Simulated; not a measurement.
## FeB under changes of volume

One of the cells (8.043 Å³/atom); the others are scaled copies at fixed shape and fractional positions:

```xyz
4
Lattice="1.4525 -3.7919 0.0000 1.4525 3.7919 0.0000 0.0000 0.0000 2.9208" Properties=species:S:1:pos:R:3 pbc="T T T"
Fe    1.4525    2.6864    0.7302
Fe    1.4525   -2.6864    2.1906
B     1.4525    0.5052    0.7302
B     1.4525   -0.5052    2.1906
```

The cell comes from a database or a generator and needn't be the stable form of this composition.

| Quantity | Value |
| --- | --- |
| Program | unnamed code |
| Functional | PBE |
| Potentials or basis | built-in PAW |
| Cutoff | 420 eV (not typed: the program's choice for these potentials) |
| k mesh | 10 × 10 × 9 |
| Occupations | fermi-dirac, width 0.05 eV |
| Spin | collinear spin, ferromagnetic start |
| Starting moments | [3.0, 3.0, 0.0, 0.0] μB |

| volume (Å³/atom) | energy over the lowest point (meV/atom) | pressure (GPa) | moment (μB per cell) | largest force (eV/Å) |
| --- | --- | --- | --- | --- |
| 7.561 | 27.67 | 19.3 | 2.77 | 0.443 |
| 7.721 | ? | ? | ? | ? |
| 7.882 | 2.88 | 5.8 | 2.94 | 0.343 |
| 8.043 | 0.00 | 0.1 | 3.03 | 0.331 |
| 8.204 | 2.52 | -5.1 | 3.11 | 0.320 |
| 8.365 | 9.96 | -9.7 | 3.19 | 0.312 |
| 8.526 | 21.85 | -13.9 | 3.27 | 0.306 |

Q: What does the run at 7.721 Å³/atom give?

A: Energy over the lowest point 11.86 meV/atom; pressure 12.2 GPa; moment 2.86 μB per cell; largest force 0.358 eV/Å.

Worked out: A Birch-Murnaghan fit of order 3 (a polynomial in V^(-2/3)) to the other rows has its minimum at 8.05 Å³/atom with B0 = V·E''(V) = 272 GPa and B' = 4.4 at fixed shape and positions, which overstates the stiffness. It gives 11.94 meV/atom at 7.721 Å³/atom, against the run's 11.86, and -dE/dV = 12.3 GPa, against 12.2. A straight line through the other rows of the moment, of slope 0.519 μB per Å³/atom, gives 2.86 μB, against the run's 2.86.

Energies are extrapolated to zero smearing.

Timing: 7 timed runs behind this (PBE single point; inputs of 4 atoms) took 15 to 20 s of wall time each (median 18 s), on 2 threads of Intel Xeon at 2.7 GHz. Launch command: `dft run input.yaml --threads 2 --pin off --max-ram 5120MiB --backend cpu --events-out ev --progress --plain --runs-dir out`. The hosts were shared with other jobs. The program was a development build.
